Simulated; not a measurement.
Crystal: MnGe.

```
CELL_PARAMETERS angstrom
4.72500 0.00000 0.00000
0.00000 4.72500 0.00000
0.00000 0.00000 4.72500
ATOMIC_POSITIONS crystal
Ge 0.15764 0.15764 0.15764
Ge 0.65764 0.34236 0.84236
Ge 0.84236 0.65764 0.34236
Ge 0.34236 0.84236 0.65764
Mn 0.86289 0.86289 0.86289
Mn 0.36289 0.63711 0.13711
Mn 0.13711 0.36289 0.63711
Mn 0.63711 0.13711 0.36289
```

The cell is a database's computed one.

Alike in all runs: program unnamed; functional PBEsol; potentials or basis built-in PAW; cutoff 420 eV (not typed: the program's choice for these potentials); k mesh 5 × 5 × 5; occupations fermi-dirac, width 0.05 eV.

Starts and where they ended:

```csv
start,free energy over the lowest (meV/atom),net moment (μB),site or absolute moments (μB),gap
"collinear spin, ferromagnetic start of up to 4 μB; fixed moment 16",708.4,16.00,Ge +0.12; Mn +3.45,-
"collinear spin, ferromagnetic start of up to 1 μB; fixed moment 4",27.0,4.00,Ge -0.05; Mn +1.06,-
"collinear spin, ferromagnetic start of up to 5 μB; fixed moment 20",1532.9,20.00,Ge +0.30; Mn +3.90,-
"collinear spin, ferromagnetic start of up to 2 μB; fixed moment 8",0.0,8.00,Ge -0.09; Mn +2.07,-
"collinear spin, ferromagnetic start of up to 3 μB; fixed moment 12",211.4,12.00,Ge -0.02; Mn +2.85,-
"collinear spin, ferromagnetic start of up to 6 μB; fixed moment 24",2697.2,24.00,Ge +0.51; Mn +4.25,-
"collinear spin, program default start; fixed moment 0",74.8,0.00,-,-
"collinear spin, ferromagnetic start of up to 8 μB; fixed moment 32",6330.5,32.00,Ge +1.00; Mn +4.78,-
```

All polarised runs hold their moment fixed, so the table maps the energy against it. A still lower state may exist.

Caveats: the total moment is fixed, so each spin has its own Fermi level; forces of over 1 eV/Å show positions far from the minimum, so gaps and moduli don't describe the material at rest (some runs).

Timing: 8 timed runs behind this (PBEsol single point; inputs of 8 atoms) needed 1.4 to 4.2 s of wall time each (median 3.1 s), on 4 threads of Intel Xeon 6975P-C (Granite Rapids). Launch command: `dft run input.yaml --threads 4 --pin off --max-ram 11264MiB --backend cpu --events-out ev --progress --plain --runs-dir out`. The hosts were shared, so the times are rough. The program was a development build.
